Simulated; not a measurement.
LaP:

```
La P
1.0
     0.00000    3.01250    3.01250
     3.01250    0.00000    3.01250
     3.01250    3.01250    0.00000
La P
1 1
Cartesian
  0.0000 0.0000 0.0000
  3.0125 3.0125 3.0125
```

```yaml
Program: an electronic-structure code
Task: relaxation of cell and atoms
Functional: revPBE
Potentials_or_basis: built-in PAW
Cutoff: "420 eV (not typed: the program's choice for these potentials)"
k_mesh: 8 × 8 × 8
Occupations: fermi-dirac, width 0.05 eV
Spin: no spin polarisation
```

At the start: volume 27.34 Å³/atom.

How do energy, volume and symmetry change on relaxing?

It ends after 3 steps and the volume is 28.20 Å³/atom (+3.2 %); space group Fm-3m (No. 225, to 0.05 Å).

The path:
| step | energy change (eV) | largest force (eV/Å) | volume (Å³) |
| --- | --- | --- | --- |
| 1 | 0.0000 | 0.0000 | 54.68 |
| 2 | -0.0121 | 0.0000 | 56.40 |
| 3 | -0.0122 | 0.0000 | 56.40 |

Final structure:
```
La P
1.0
     0.00000    3.04385    3.04385
     3.04385    0.00000    3.04385
     3.04385    3.04385    0.00000
La P
1 1
Cartesian
  0.0000 0.0000 0.0000
  3.0439 3.0439 3.0439
```

Caveat: the plane-wave basis is chosen anew once the cell has moved, so the energies of steps on either side of that aren't comparable; the PAW data sets come from PBE, with cores solved anew for the run's functional, which leaves a small shift of forces and pressure.

Timing: the revPBE cell relaxation behind this (2 atoms in its input) took 3.6 s of wall time on 2 threads of Intel Xeon Platinum 8259CL (Skylake/Cascade Lake), with a peak memory of 0.41 GiB. Launch command: `dft run input.yaml --threads 2 --pin off --max-ram 5632MiB --backend cpu --events-out ev --progress --plain --runs-dir out`. The host was shared, so the time is rough. The program was a development build.
